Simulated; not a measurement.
# Na2HgO2: relaxation and properties, part 4 of 4

The task, for Na2HgO2: find the equilibrium cell and see whether it has a gap, which orbitals make up the states near it and how charge is shared.

DFT PBE, scalar-relativistic, plane waves, PAW. The steps go on from the part before.

### Step 5. Electronic structure at the relaxed geometry

Input file input.yaml:

```yaml
crystal:
  lattice:
    - [-1.7345839995, 1.7345839995, 6.7181385615]
    - [1.7345839995, -1.7345839995, 6.7181385615]
    - [1.7345839995, 1.7345839995, -6.7181385615]
  atoms:
    - { symbol: Na, position: [0.3237169457, 0.3237169457, 0.0] }
    - { symbol: Na, position: [0.6762830543, 0.6762830543, 0.0] }
    - { symbol: Hg, position: [0.0, 0.0, 0.0] }
    - { symbol: O, position: [0.1483110646, 0.1483110646, 0.0] }
    - { symbol: O, position: [0.8516889354, 0.8516889354, 0.0] }
basis:
  ecutwfc: 420
kpoints:
  mp_grid: { grid: [12, 12, 12] }
  band_path:
    path:
      - [[0.0, 0.0, 0.0], [0.0, 0.0, 0.5], [0.25, 0.25, 0.25], [0.0, 0.5, 0.0], [0.0, 0.0, 0.0], [0.5, 0.5, -0.5], [0.26666605, 0.73333395, -0.26666605]]
      - [[-0.26666605, 0.26666605, 0.26666605], [0.0, 0.0, 0.0]]
      - [[0.0, 0.0, 0.5], [-0.03333211, 0.03333211, 0.5]]
      - [[0.5, 0.5, -0.03333211], [0.5, 0.5, -0.5]]
    npoints: 14
hamiltonian:
  xc: pbe
scf:
  occupations: { method: gaussian, width: 0.02 }
  n_extra_bands: 12
output:
  forces: true
  stress: true
  eigenvalues: true
  populations: true
  dos: { projected: true, de: 0.02, nscf_kmesh: { grid: [18, 18, 18] } }
  bader: true
  write_density: true
  write_potential: true
  elf: true
  volumetric_format: npy
```

Command:

```console
$ dft run input.yaml --threads 1 --pin off --max-ram 2560MiB --backend cpu --events-out ev --progress --plain --runs-dir out
```

Standard output:

```text
Warning: RAYON_NUM_THREADS=1 ignored (pool sized by the plan → 1); use --threads N
basis.fft_grid_basis auto: the FFT boxes are laid along the combinations [[1, -1, 0], [0, 1, 0], [1, 0, 1]] of the cell's own vectors, 4.906, 7.152 and 3.469 Å long. The dense box has 36×48×24 points. Along the cell's own vectors, as sized, it would have 48×48×48, 2.67 times as many. Of the 16 symmetry operations that the crystal satisfies within crystal.symmetry.tolerance (time reversal apart; of a slab, those that keep its plane) the dense box along the cell's own vectors carries 16, and the one as laid loses 14 of those. basis.fft_grid_basis: typed keeps the cell's own vectors: state it where this run's energies or levels are differenced outside the engine with another run's, or held beside a run that keeps those vectors. Those combinations have planes normal to reciprocal vector 3, as the cell's own vectors have. Each planar average written beside output.write_density, output.write_potential has a row for each plane of the box: 24. The volumetric files lie along those combinations, not along the cell's own vectors: a cube or XSF file states them, and fields.json those of NumPy files.
scf.n_extra_bands = 12 over 25 filled bands (N_el = 50.0): the run solves 37 bands
Engine: dft, x86_64-unknown-linux-gnu
Pseudopotentials: kind: paw
Pseudopotential: Na, paw, valence charge 9, recommended cutoff 420 eV (normal), Na.paw
Pseudopotential: Hg, paw, valence charge 20, recommended cutoff 420 eV (normal), Hg.paw
Pseudopotential: O, paw, valence charge 6, recommended cutoff 420 eV (normal), O.paw
Functional definition: PBE
  parameter kappa = 0.804
  parameter beta = 0.06672455060314922
  exchange = pbe_x(kappa = kappa, mu = beta*pi^2/3)
  correlation = pbe_c(beta = beta)
Crystal: 5 atoms, lattice volume = 80.854 Å³
Basis set: ecut = 420 eV, 1583 PW (Γ), FFT grids on a1−a2, a2, a1+a3, exchange–correlation on 72×96×48 points (8 copies of the dense FFT grid, shifted against one another)
Bands: 37, of which v1, the nominal top of the filled ones, is band 25 counted from 1 (24 counted from 0)
Symmetry: 16 space group operations
Space group: I4/mmm (ITA 139), of the structure as read, at distance tolerance 4.3e-5 Å
k-points: 163 of 1728
Non-local potential: Na, projectors of the file, l = 0: 3, l = 1: 2, l = 2: 1
Non-local potential: Hg, projectors of the file, l = 0: 3, l = 1: 2, l = 2: 2, l = 3: 1
Non-local potential: O, projectors of the file, l = 0: 2, l = 1: 2, l = 2: 1
PAW form: soft (Blöchl's): semilocal exchange-correlation on the pseudo side does not see the compensation charge
PAW one-centre angular grid: Na, 110 points (default); XC on 64 Gauss nodes
PAW one-centre angular grid: Hg, 590 points (default); XC on 64 Gauss nodes
PAW one-centre angular grid: O, 110 points (default); XC on 64 Gauss nodes
Initial density: superposition of atomic densities (neutral atoms: chi_scale 0, normalization atom), corrected by the library's trained network
Initial wavefunctions: pseudopotential atomic-orbital guess
Functional: x = pbe(κ = 0.804, μ = 0.2195149727645171), c = pbe(β = 0.06672455060314922)
SCF iter   1: F=—  HF=-17921.614139 eV  |F-HF|=—  |Δ(HF+E_count)|=         —  Δρ=1.42e-3  dr2=9.48e-4  ethr=1.77e-3  ⟨swp⟩=6.1  Hψ=25475  notcnv=0  defer=139
preconditioner: auto → Resta (q_TF=auto, 2.518 Å⁻¹)  ε∞=2.5  [insulator: Δε(μ)=1.788 eV  Ē_g=20.819 eV  σ=0.020 eV  W_gap=1.00  n_scr=20 (ndim 8)  ℏωp=25.5 eV  f_vac=0.096  D(μ)=0.00/eV (n_scr^D=0)  ε∞_Penn≈2.5]
SCF iter   2: F=—  HF=-17921.616312 eV  |F-HF|=—  |Δ(HF+E_count)|=   2.17e-3  Δρ=7.76e-4  dr2=1.64e-4  ethr=1.90e-6  ⟨swp⟩=3.2  Hψ=14072  notcnv=0  defer=768
SCF iter   3: F=—  HF=-17921.616534 eV  |F-HF|=—  |Δ(HF+E_count)|=   2.22e-4  Δρ=3.77e-4  dr2=5.85e-5  ethr=3.28e-7  ⟨swp⟩=2.0  Hψ=7326  notcnv=0  defer=768
SCF iter   4: F=—  HF=-17921.617003 eV  |F-HF|=—  |Δ(HF+E_count)|=   4.69e-4  Δρ=9.58e-5  dr2=3.72e-6  ethr=1.17e-7  ⟨swp⟩=2.0  Hψ=7478  notcnv=0  defer=768
SCF iter   5: F=—  HF=-17921.617010 eV  |F-HF|=—  |Δ(HF+E_count)|=   6.71e-6  Δρ=1.93e-5  dr2=3.26e-7  ethr=7.45e-9  ⟨swp⟩=2.0  Hψ=7221  notcnv=0  defer=768
SCF iter   6: F=-17921.617010 eV  HF=-17921.617010 eV  |F-HF|=5.39e-9  |Δ(HF+E_count)|=   3.87e-7  Δρ=6.72e-6  dr2=4.38e-8  ethr=2.00e-10  ⟨swp⟩=12.9  Hψ=40500  notcnv=0
SCF 1 converged in 6 iterations: F = -17921.617010 eV  dr2 = 4.38e-8
NSCF: frozen V_eff on 130 k-points
NSCF: frozen V_eff on 480 k-points
SCF converged after 6 iterations
Free energy (F): -17921.617010 eV
Harris-Foulkes:  -17921.617010 eV  (|F-HF|=5.39e-9)
Internal energy: -17921.617010 eV  (E = F + TS)
E sigma→0 (E₀):  -17921.617010 eV
Fermi energy:    6.883787 eV
--- Per-component energies (eV) ---
  E_band       = -912.664888
  E_kinetic    = 1193.635613
  E_local      = -6160.119725  (includes V_loc(G=0)·N_el)
  E_nonlocal   = 398.133986
  E_hartree    = 2398.590085
  E_xc         = -447.149189
  E_vxc        = -552.194028  (∫ρ·V_xc dr)
  E_paw        = -10784.723402  (= ΣΔE_a)
  E_vpaw       = -589.307742  (= ΣTr[D̂ρ^β])
  E_aug_tail   = 0.005575  (compensation charges beyond the density's cutoff)
  E_ewald      = -4519.989955
  E_smearing   = -0.000000  (= −TS)
  E_closure    = -0.000000  (closes the sum)
  Σ components = -17921.617010   (vs F -17921.617010, Δ=0.00e0)
--- Forces (eV/Å), atoms counted from 1 ---
  atom   1  Na     0.00000000     0.00000000     0.00012115
  atom   2  Na     0.00000000     0.00000000    -0.00012115
  atom   3  Hg    -0.00000000    -0.00000000    -0.00000000
  atom   4  O      0.00000000     0.00000000     0.00131244
  atom   5  O      0.00000000     0.00000000    -0.00131244
  max |Σ_I F_I| component: 1.22e-17 eV/Å
--- Stress (GPa, compression-positive) ---
        0.029958       0.000000       0.000000
        0.000000       0.029958      -0.000000
        0.000000      -0.000000       0.006335
  P = ⅓ Tr σ = 0.0221 GPa (0.221 kbar)
--- Band table (eV; the first three rows and the last of 163) ---
  k-point 0: bands = ["-108.3515", "-56.8793", "-56.7444", "-56.7444", "-43.7689", "-43.7563", "-15.7840", "-15.7309", "-15.6647", "-15.6647", "-15.6204", "-15.6204", "-10.6293", "-9.9451", "-1.0267", "-0.6013", "-0.2523", "-0.2523", "0.1884", "0.8445", "3.9872", "5.2827", "5.2827", "5.8365", "5.8365", "7.7762", "11.3360", "12.8514", "15.5586", "15.5586", "16.1787", "16.9861", "17.6657", "19.5613", "20.9755", "20.9755", "21.3637"]
  k-point 1: bands = ["-108.3515", "-56.8792", "-56.7447", "-56.7447", "-43.7682", "-43.7564", "-15.7830", "-15.7376", "-15.6681", "-15.6605", "-15.6285", "-15.6222", "-10.6044", "-9.9282", "-0.9852", "-0.5453", "-0.2833", "-0.2754", "0.1526", "0.9823", "3.9938", "5.0986", "5.2151", "5.7606", "5.7688", "7.9601", "11.6114", "12.8872", "14.6151", "14.6990", "16.1832", "18.0434", "18.5328", "19.5884", "20.3812", "20.9071", "21.6886"]
  k-point 2: bands = ["-108.3515", "-56.8791", "-56.7458", "-56.7458", "-43.7664", "-43.7569", "-15.7807", "-15.7493", "-15.6773", "-15.6537", "-15.6478", "-15.6272", "-10.5425", "-9.8876", "-0.8822", "-0.3841", "-0.3616", "-0.3383", "0.0455", "1.4009", "4.0076", "4.7283", "5.0312", "5.5936", "5.5974", "8.3324", "12.3679", "12.7445", "13.3222", "13.8595", "16.1580", "19.2299", "19.2701", "19.4795", "19.8367", "20.5078", "20.9882"]
  k-point 162: bands = ["-108.3515", "-56.8793", "-56.7443", "-56.7443", "-43.7689", "-43.7563", "-15.7827", "-15.7336", "-15.6647", "-15.6647", "-15.6204", "-15.6204", "-10.5202", "-10.0724", "-0.8897", "-0.6013", "-0.2505", "-0.2505", "0.1884", "0.9618", "3.3234", "5.1508", "5.1508", "5.9912", "5.9912", "9.1462", "9.9226", "14.5959", "14.9349", "15.4827", "15.4827", "16.1709", "17.9845", "19.5396", "20.4997", "20.9128", "20.9128"]
--- Löwdin populations: 5 sites ---
  site symbol       q [e]
     0     Na      8.3256
     1     Na      8.3256
     2     Hg     18.9043
     3      O      7.0730
     4      O      7.0730
  spilling = 0.005968 (of n_electrons = 50.000000)
--- Bader charges: 5 sites ---
  site symbol  charge [e]  shift [e]
     0     Na      0.8546     0.0004
     1     Na      0.8546     0.0004
     2     Hg      0.6092     0.0029
     3      O     -1.1592     0.0011
     4      O     -1.1592     0.0011
  estimated error of the sums over rays = 2.4e-4 e
```

Wall time 56 s (1 thread of AMD EPYC 9R45 (Zen 5), shared host); peak memory 1.1 GiB.

Site by site:

```tsv
atom	Löwdin electrons	Bader charge (e)	Bader volume (Å³)
Na1	8.33	+0.85	9.0
Na2	8.33	+0.85	9.0
Hg3	18.90	+0.61	27.0
O4	7.07	-1.16	17.9
O5	7.07	-1.16	17.9
```

The Löwdin counts miss 0.30 of the 50 electrons, which the atomic orbitals do not span, so they are no charges.

From bands.tsv, the levels nearest the gap at the path's corners, in eV from the valence-band top:

```tsv
point	band 22	band 23	band 24	band 25	band 26	band 27	band 28	band 29
Γ	-0.71	-0.71	-0.15	-0.15	1.79	5.34	6.86	9.57
X	-1.89	-1.76	-1.00	-0.61	3.85	4.02	5.45	6.67
P	-1.92	-1.89	-0.78	-0.78	3.93	3.93	5.46	6.62
N	-1.97	-1.11	-0.73	-0.07	1.95	3.83	7.42	8.60
Γ	-0.71	-0.71	-0.15	-0.15	1.79	5.34	6.86	9.57
M	-0.84	-0.84	0.00	0.00	3.16	3.93	8.61	8.94
S	-2.24	-1.01	-0.74	-0.06	1.93	3.94	7.18	8.84
S0	-2.24	-1.01	-0.74	-0.06	1.93	3.94	7.18	8.84
Γ	-0.71	-0.71	-0.15	-0.15	1.79	5.34	6.86	9.57
X	-1.89	-1.76	-1.00	-0.61	3.85	4.02	5.45	6.67
R	-1.96	-1.66	-0.99	-0.61	3.89	3.91	5.52	6.83
G	-1.96	-1.66	-0.99	-0.61	3.89	3.91	5.52	6.83
M	-0.84	-0.84	0.00	0.00	3.16	3.93	8.61	8.94
```

Highest filled and lowest empty level along the path:

```
distance (1/Å)  highest filled (eV)  lowest empty (eV)
          0.00                -0.15               1.79
          0.37                -0.34               2.23
          0.73                -0.57               2.82
          1.10                -0.61               3.53
          1.31                -0.62               3.85
          1.38                -0.65               3.87
          1.45                -0.71               3.90
          1.51                -0.78               3.93
          1.77                -0.67               3.33
          2.03                -0.38               2.50
          2.29                -0.11               2.01
          2.55                -0.08               2.12
          2.82                -0.10               2.50
          3.09                -0.14               2.08
          3.36                -0.15               1.79
          3.49                -0.12               1.98
          3.62                -0.05               2.47
          3.76                -0.01               3.02
          3.94                 0.00               3.14
          4.19                -0.01               3.00
          4.43                -0.04               2.50
          4.67                -0.06               1.93
          4.88                -0.09               2.21
          5.15                -0.13               2.40
          5.43                -0.15               1.96
          5.63                -0.61               3.85
          5.66                -0.61               3.85
          5.68                -0.61               3.86
          5.71                -0.61               3.88
          5.80                -0.59               3.67
          6.15                -0.42               3.02
          6.49                -0.17               3.04
          6.83                -0.01               3.15
```

States per cell in windows of 1 eV, from dos.tsv and pdos.tsv (zero at the valence-band top):

```
from  to  total  Na 3s  Hg 6s  Hg 5d  O 2p
  -7  -6   8.78   0.05   0.04   7.84  0.70
  -6  -5   1.25   0.00   0.04   1.18  0.02
  -5  -4   0.65   0.03   0.35   0.04  0.19
  -4  -3   0.87   0.04   0.41   0.12  0.27
  -3  -2   2.53   0.15   0.17   0.07  2.03
  -2  -1   2.99   0.11   0.04   0.07  2.65
  -1   0   4.86   0.08   0.00   0.26  4.41
   0   1   0.04   0.00   0.00   0.00  0.04
   1   2   0.05   0.01   0.00   0.00  0.01
   2   3   1.58   0.30   0.12   0.12  0.52
   3   4   0.70   0.07   0.13   0.04  0.19
   4   5   1.05   0.14   0.18   0.04  0.19
   5   6   0.77   0.28   0.08   0.01  0.08
   6   7   1.09   0.37   0.09   0.01  0.10
```

A further 28 or so states lie below the table's range.

Axes a, b and c in the maps are those of this run's conventional cell (a, b, c = 3.469, 3.469, 13.436 Å).

Density in a lattice plane of the grid's cell (edges 3.47 and 13.44 Å, at 0.000 of the third edge), which holds Na and Hg and O.

Ten even steps from ' ' (0.02 e/Å³) to '@' (17.45 e/Å³):
```
::          
            
==..      ..
            
            
**          
**          
            
            
            
            
            
**          
**          
            
            
==..      ..
            
::          
@@--      --
```
Columns run along the first of these edges and rows up along the second, over one cell in 6 and 20 even steps from the bottom left corner. Atoms in the plane (fractional): Na at (0.00, 0.32), Na at (0.00, 0.68), Hg at (0.00, 0.00), O at (0.00, 0.15), O at (0.00, 0.85).

ELF in the same plane.

Ten even steps from ' ' (0.01) to '@' (0.85):
```
====::  ::==
%%**::  ::**
--@@**  **@@
%%%%--  --%%
            
++**      **
++**      **
..          
            
            
            
..          
++**      **
++**      **
            
%%%%--  --%%
--@@**  **@@
%%**::  ::**
====::  ::==
@@++--  --++
```
Columns run along the first of these edges and rows up along the second, over one cell in 6 and 20 even steps from the bottom left corner. Atoms in the plane (fractional): Na at (0.00, 0.32), Na at (0.00, 0.68), Hg at (0.00, 0.00), O at (0.00, 0.15), O at (0.00, 0.85).

Both are smooth fields of the valence electrons: close to the nuclei they are not physical.

The highest ELF values outside the cores: 0.86 in the shell around O, 0.6 Å from O.

### Step 6. Results

The summary covers parts 1 to 4. Changes of volume or cell count from the first structure of part 1.

| quantity | value |
| --- | --- |
| relaxed cell (conventional) | a = 3.469 Å, b = 3.469 Å, c = 13.436 Å, α = 90.00°, β = 90.00°, γ = 90.00° |
| space group (0.01 Å) | I4/mmm (No. 139) |
| volume | 16.17 Å³/atom |
| formation energy (elements from runs with the same settings, not shown) | -1.08 eV/atom |
| gap | 1.79 eV, indirect on the path |
| Bader charges | Na +0.85, Hg +0.61, O -1.16 e |
| step 4, run with scf.algorithm density_mixing (against step 3) | 0.0 meV/atom |

**Reading.** The cell grew by 4.4 % in volume on relaxing. PBE usually gives cells somewhat too large. It has a gap of 1.79 eV, with the valence top at M and the conduction bottom at Γ on the path. Of the projected weight, the top eV of the valence band is O 2p (93 %). By Bader's charges (1.2 e at most) the bonding is polar. Spin-orbit coupling is left out, which matters for the bands of Hg.

These are semilocal Kohn-Sham gaps, which aren't the measured quantity. Such gaps usually fall short of the measured ones; spin-orbit coupling, left out here, narrows gaps with Hg, so the two errors partly cancel.
